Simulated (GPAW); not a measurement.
CuI (Marshite):

```
I Cu
1.0
     0.00000    3.03150    3.03150
     3.03150    0.00000    3.03150
     3.03150    3.03150    0.00000
I Cu
1 1
Direct
  0.00000 0.00000 0.00000
  0.75000 0.75000 0.75000
```

* Program: GPAW 26.7.0
* Task: relaxation of cell and atoms
* Functional: PBEsol
* Dispersion: D3(BJ)
* Potentials or basis: PAW data sets generated in the run's folder for this functional
* Cutoff: 600 eV
* Basis: pw
* k mesh: 8 × 8 × 8
* Occupations: fermi-dirac, width 0.05 eV
* Spin: no spin polarisation

At the start: pressure -3.7 GPa; volume 27.86 Å³/atom.

**Question.** Where does the relaxation end?

**Answer.** Over 4 steps the energy falls by 27.9 meV/atom and the volume is 25.64 Å³/atom (-8.0 %); space group F-43m (No. 216, to 0.05 Å).

Step by step:
| step | energy change (eV) | largest force (eV/Å) | pressure (GPa) | volume (Å³) |
| --- | --- | --- | --- | --- |
| 1 | 0.0000 | 0.0000 | -3.74 | 55.72 |
| 2 | -0.0165 | 0.0000 | -3.24 | 54.95 |
| 3 | -0.0545 | 0.0000 | 0.61 | 50.67 |
| 4 | -0.0557 | 0.0000 | -0.07 | 51.28 |

Final structure:
```xyz
2
Lattice="0.0000 2.9487 2.9487 2.9487 0.0000 2.9487 2.9487 2.9487 0.0000" Properties=species:S:1:pos:R:3 pbc="T T T"
I     0.0000    0.0000    0.0000
Cu    4.4230    4.4230    4.4230
```

Caveat: with this Cu data set, volumes or pressures lay over 1.5 % or 2 GPa off other programs in two to four cells of ten; the real-space grid changes only in steps as the cell moves.

Cost: the PBEsol+D3(BJ) cell relaxation behind this (2 atoms in its input) took 73 s of wall time on one thread of AMD EPYC 7R43 (Zen 3). The host was shared with other jobs, which can slow a run.
